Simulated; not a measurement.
## TlI: the effect of functional

TlI:

```
Tl I
1.0
     4.28033    0.00000    0.00000
     0.00000    4.28033    0.00000
     0.00000    0.00000    4.28033
Tl I
1 1
Cartesian
  0.0000 0.0000 0.0000
  2.1402 2.1402 2.1402
```

The cell isn't the ideal one: volume scaled by 1.06.

Alike in all runs:

| Property | Result |
| --- | --- |
| Program | unnamed code |
| Task | single point |
| Potentials or basis | all-electron LAPW, scalar-relativistic |
| Cutoff | 121 eV (chosen from the basis error) |
| Basis error allowed | 0.001 eV/atom |
| k mesh | 6 × 6 × 6 |
| Occupations | fermi-dirac, width 0.05 eV |
| Spin | no spin polarisation |

```csv
functional,gap on the mesh (eV),pressure (GPa)
LDA,1.65,-2.9
PBEsol,?,?
r2SCAN,2.15,-0.5
```

Question: What does the run with functional PBEsol give?

Answer: gap on the mesh 1.71 eV; pressure -1.8 GPa.

Caveats: spin-orbit coupling is left out, which as a rule narrows the gap of such compounds by several tenths of an eV.

A k mesh can miss the band edges.

Runs at the PBE level aren't shown here.

Wall time of the runs with 2 atoms in the input: LDA single point, 3.9 s; PBEsol single point, 4.2 s; r2SCAN single point, 5.8 s. They ran on one thread of Intel Xeon Platinum 8488C (Sapphire Rapids). Each time covers all that its run computed. The hosts were shared, and the program was a development build.
